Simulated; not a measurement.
# Structures of SrSnP: which is lowest?

Plane-wave DFT with scalar-relativistic PAW potentials, cutoff 420 eV, Γ-centred meshes chosen by cell and gap, Gaussian smearing with energies taken to zero width. Every cell was relaxed (cell and atoms) in a run of its own, within the symmetry of its start. Functional: PBE.

Relaxed structures (starts from databases or built by putting these elements on another compound's sites):
A. P4/nmm, 6 atoms in the computed cell, a = 4.391 Å, c = 9.042 Å; sites (symmetry × multiplicity) Sr 4mm × 2, Sn 4mm × 2, P 4mm × 2; start: database
B. P6_3/mmc, 6 atoms in the computed cell, a = 4.703 Å, c = 9.032 Å; sites (symmetry × multiplicity) Sr -3m. × 2, Sn -6m2 × 2, P -6m2 × 2; start: built

Rank them by energy. Could pressure change the order?

| structure | group | E − E(lowest) (meV/atom) | V (Å³/atom) | gap on mesh (eV) |
| --- | --- | --- | --- | --- |
| A | P4/nmm | 0.0 | 29.05 | 0.00 |
| B | P6_3/mmc | 285 | 28.83 | 0.00 |

A is lowest, 285 meV/atom under B. The two lowest differ in volume by under 3 %, too little for a first-order estimate of what pressure does to that pair (other pairs aren't weighed here); with rigid cells even 3 % in favour of the higher one would need about 52 GPa. Other structures may lie lower than all of these, and vibrations aren't counted.

Of two timed runs behind this (PBE cell relaxation; inputs of 6 atoms), the shorter took 61 s of wall time and the longer 95 s, on 1 to 2 threads of Arm Neoverse V1 or Arm Neoverse V2. Launch command of the longer: `dft run input.yaml --threads 1 --pin off --max-ram 2560MiB --backend cpu --events-out ev --progress --plain --runs-dir out`. The hosts were shared, and the program was a development build.
